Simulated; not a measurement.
Settings compared: Hg

Launch command:

```bash
dft run input.yaml --threads 1 --pin off --max-ram 2560MiB --backend cpu --events-out ev --progress --plain --runs-dir out
```

input.yaml:

```yaml
crystal:
  lattice:
    - [2.993328, 0.0, 0.0]
    - [0.998208, 2.821987, 0.0]
    - [0.998208, 0.705728, 2.732316]
  atoms:
    - { symbol: Hg, position: [0.0, 0.0, 0.0] }
  symmetry: { tolerance: 0.0003 }
kpoints:
  mp_grid: { grid: [7, 7, 7], shift: [0, 0, 0] }
magnetization:
  spin_polarized: false
scf:
  occupations: { method: cold, width: 0.0255 }
hamiltonian:
  pseudopotentials: { kind: paw }
  xc: r2scan
basis:
  ecutwfc: 500
output:
  forces: true
  stress: true
  eigenvalues: true
relax:
  max_steps: 40
  cell: {}
```

Origin of the cell: a database entry, scaled a little.

Output of this run (shortened):

```
Warning: crystal.lattice misses the space group found at crystal.symmetry.tolerance 3.0e-4 in a digit that the deck types, which is why this is a warning: making the lattice exact moves one o […]
Pseudopotentials: kind: paw
Pseudopotential: Hg, paw, valence charge 20, recommended cutoff 500 eV (meta_gga), Hg.paw
Functional definition: r2SCAN
  exchange = r2scan_x(k0 = k0, k1 = k1, a1 = a1)
  correlation = r2scan_c
Crystal: 1 atoms, lattice volume = 23.080 Å³
Basis set: ecut = 500 eV, 603 PW (Γ), exchange–correlation on 96×96×96 points (64 copies of the dense FFT grid, shifted against one another)
Bands: 14, of which v1, the nominal top of the filled ones, is band 10 counted from 1 (9 counted from 0)
Symmetry: 12 space group operations
Space group: R-3m (ITA 166), of the structure as read, at distance tolerance 8.5e-4 Å
[… 4 lines left out …]
Initial density: superposition of atomic densities (neutral atoms: chi_scale 0, normalization atom), corrected by the library's trained network
Functional: x = r2scan, c = r2scan; τ floored in thin density (d = 2e-4 eV/Å³)
SCF iter   1: F=—  HF=-13827.755184 eV  Δρ=9.27e-3  dr2=2.25e-2  dr2_τ=2.94e-3
SCF iter   2: F=—  HF=-13827.750575 eV  S|Δr|=    0.00e0  Δρ=3.48e-3  dr2=1.02e-3  dr2_τ=8.73e-4  defer=3
SCF iter   3: F=—  HF=-13827.750553 eV  S|Δr|=    0.00e0  Δρ=1.34e-3  dr2=2.13e-4  dr2_τ=8.17e-6  defer=3
SCF iter   4: F=—  HF=-13827.750534 eV  S|Δr|=    0.00e0  Δρ=5.76e-4  dr2=3.54e-5  dr2_τ=2.86e-6  defer=3
SCF iter   5: F=—  HF=-13827.750523 eV  S|Δr|=    0.00e0  Δρ=1.29e-4  dr2=1.46e-6  dr2_τ=1.75e-7  defer=3
SCF iter   6: F=-13827.750523 eV  HF=-13827.750523 eV  S|Δr|=    0.00e0  Δρ=1.57e-5  dr2=1.84e-8  dr2_τ=2.30e-9
relax step   1: F+E_penalty+E_count = -13827.750523 eV  Δ(F+E_penalty+E_count) = +0.000e0 eV  max|allowed force component| = 0.000e0 eV/Å  Δτ_max = 0.0000 Å  P = +5.277 GPa  Ω = 23.080 Å³  (6 […]
relax step   2: F+E_penalty+E_count = -13827.790032 eV  Δ(F+E_penalty+E_count) = -3.951e-2 eV  max|allowed force component| = 0.000e0 eV/Å  Δτ_max = 0.0000 Å  P = +0.092 GPa  Ω = 25.809 Å³  e […]
relax step   3: F+E_penalty+E_count = -13827.790689 eV  Δ(F+E_penalty+E_count) = -6.570e-4 eV  max|allowed force component| = 0.000e0 eV/Å  Δτ_max = 0.0000 Å  P = +0.025 GPa  Ω = 25.920 Å³  e […]
relax step   4: F+E_penalty+E_count = -13827.790976 eV  Δ(F+E_penalty+E_count) = -2.864e-4 eV  max|allowed force component| = 0.000e0 eV/Å  Δτ_max = 0.0000 Å  P = -0.007 GPa  Ω = 26.053 Å³  e […]
relax step   5: F+E_penalty+E_count = -13827.792619 eV  Δ(F+E_penalty+E_count) = -1.643e-3 eV  max|allowed force component| = 0.000e0 eV/Å  Δτ_max = 0.0000 Å  P = +0.031 GPa  Ω = 26.053 Å³  stress off target by 4.95e-2 GPa […]
SCF 5 converged in 6 iterations: F = -13827.792619 eV  dr2 = 6.11e-12
basis re-selected at this cell: Δ(F+E_penalty+E_count) = -1.643e-3 eV, ΔP = +0.038 GPa vs the last step (what re-selecting the basis moved, of the pressure what is left beyond the Pulay corre […]
SCF converged after 6 iterations
Stability not checked: this state was not tested for a lower state beside it, because cold or Methfessel-Paxton smearing, or corrected tetrahedra, fill the levels in a way that the test cannot read (fill_not_monotonic; […]
Free energy (F): -13827.792619 eV
Harris-Foulkes:  -13827.792619 eV  (|F-HF|=1.27e-11)
Internal energy: -13827.792765 eV  (E = F + TS)
E sigma→0 (E₀):  -13827.792668 eV
Entropy (-TS):   0.000146 eV (0.146 meV/atom)
Fermi energy:    12.652390 eV
--- Per-component energies (eV) ---
  E_band       = -442.690501
  E_kinetic    = 604.828647
  E_local      = -2686.666170  (includes V_loc(G=0)·N_el)
  E_nonlocal   = 73.879435
  E_hartree    = 1148.712426
  E_xc         = -208.379096
  E_vxc        = -290.134642  (∫ρ·V_xc dr)
  E_paw        = -9972.059508  (= ΣΔE_a)
  E_vpaw       = -462.204080  (= ΣTr[D̂ρ^β])
  E_aug_tail   = 0.000390  (compensation charges beyond the density's cutoff)
  E_vtau       = 20.181056  (kinetic-family band-sum trace: ∫τ·v_τ [+ j·A + Jᵃ·Aᵃ] dr)
  E_ewald      = -2787.959961
  E_core_change = -0.148928  (= ΣΔE_core)
  E_smearing   = 0.000146  (= −TS)
  Σ components = -13827.792619   (vs F -13827.792619, Δ=0.00e0)
--- Forces (eV/Å), atoms counted from 1 ---
  atom   1  Hg     0.000000    -0.000000     0.000000
  max |Σ_I F_I| component: 0.0 eV/Å
--- Stress (GPa, compression-positive) ---
        0.019432      -0.021268      -0.016473
       -0.021268       0.034478      -0.011646
       -0.016473      -0.011646       0.040495
  P = ⅓ Tr σ = 0.0315 GPa (0.315 kbar)
--- Relaxed structure (4 steps of the walk, 4 accepted, 1 SCFs on fresh bases) ---
  F+E_penalty+E_count = -13827.792619 eV   max|allowed force component| = 0.000e0 eV/Å   (the final SCF, on the basis selected at the relaxed cell)
  cell:  # Å, volume = 26.0533 Å³
    - [3.099734, -0.030366, -0.023519]
    - [1.005064, 2.932425, -0.023520]
    - [1.005064, 0.710574, 2.845128]
  atoms:
    - { symbol: Hg, position: [0.0, 0.0, 0.0] }
```

The same input was run again with these changes:

1. `scf.mixing.algorithm` default → msr1; `scf.mixing.beta` default → 0.9; `scf.mixing.ndim` default → 8
2. `scf.mixing.algorithm` default → broyden; `scf.mixing.beta` default → 0.9; `hamiltonian.pseudopotentials` { kind: paw } → { kind: nc, accuracy: standard }
3. `basis.ecutwfc` 500 → "22.0 Ry"; `scf.eigensolver.kind` default → davidson
4. `scf.convergence.dr2_threshold` default → 0.0001

| run | end | SCF iterations | volume (Å³/atom) | max force component (eV/Å) | moment (μB) | ΔE(σ→0) (meV/atom) |
| --- | --- | --- | --- | --- | --- | --- |
| base | converged | 33 | 26.05 | 0.000 | – | 0 |
| 1 | converged | 33 | 26.05 | 0.000 | – | 0.00 |
| 2 | relaxation steps ran out | 211 | – | – | – | – |
| 3 | converged | 174 | 26.00 | 0.000 | – | 131.94 |
| 4 | converged | 27 | 26.08 | 0.000 | – | -0.01 |

Energies are compared only where functional, datasets, charge and starting cell are the same.

Not properties of the system: run 3 (too coarse or loose: `basis.ecutwfc` = "22.0 Ry").

Caveats of the base run: no spin-orbit coupling, though heavy elements are present; the k mesh is coarse if the cell is a metal; the relaxation held the start's symmetry, so the end may be a saddle point.

Run 3: the cutoff lies below the datasets' advice.
Run 4: the SCF threshold is loose for forces.

The base run ran for 4.5 s on 1 thread of AMD EPYC 9R45 96-Core Processor (Zen 5), with other jobs on the host, peak memory 0.49 GiB, from the program's own first density.
